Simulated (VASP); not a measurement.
Here is a VASP 6.6.1 calculation.

Contents of INCAR:

```
  ALGO = Normal
  EDIFF = 1E-6
  ENCUT = 520
  GGA = PE
  ISIF = 2
  ISMEAR = 0
  LASPH = T
  LCHARG = T
  LELF = T
  LREAL = F
  LVHAR = T
  LWAVE = F
  NBANDS = 31
  NELM = 100
  PREC = Accurate
  SIGMA = 0.1
```

KPOINTS

```
k-points
0
Gamma
  4 6 4
```

POSCAR

```
IrW
1.0
    4.4520000000      0.0000000000      0.0000000000
    0.0000000000      2.7600000000      0.0000000000
    0.0000000000      0.0000000000      4.8110000000
Ir W
2 2
Direct
    0.2500000000      0.5000000000      0.6670000000
    0.7500000000      0.5000000000      0.3330000000
    0.2500000000      0.0000000000      0.1670000000
    0.7500000000      0.0000000000      0.8330000000
```

Potentials or basis: VASP PAW PBE potentials, release 64 (Ir, W_sv).

The run is started by

```bash
$ cat potpaw_PBE.64/Ir/POTCAR potpaw_PBE.64/W_sv/POTCAR > POTCAR
$ mpirun -np 1 vasp_std > vasp.out
```

Task: Estimate the band gap on the k mesh.

Result: None (metal or under the smearing width).

Task: Estimate the largest force.

Result: 0.621 eV/Å.

Task: What does it give for the pressure?

Result: 8.8 GPa.

Stress tensor (GPa, compression positive):
```
11.21  0.00  0.00
 0.00  6.00  0.00
 0.00  0.00  9.25
```

Caveat: the k mesh is coarse (spacing up to 0.38 Å⁻¹), so the values aren't converged. The run has no spin-orbit coupling, so splittings on Ir, W are missing.

Run time: the PBE single point behind this (4 atoms in its input) took 24 s on one MPI rank of Intel Xeon 6975P-C (Granite Rapids). The host was shared, so the time is rough.
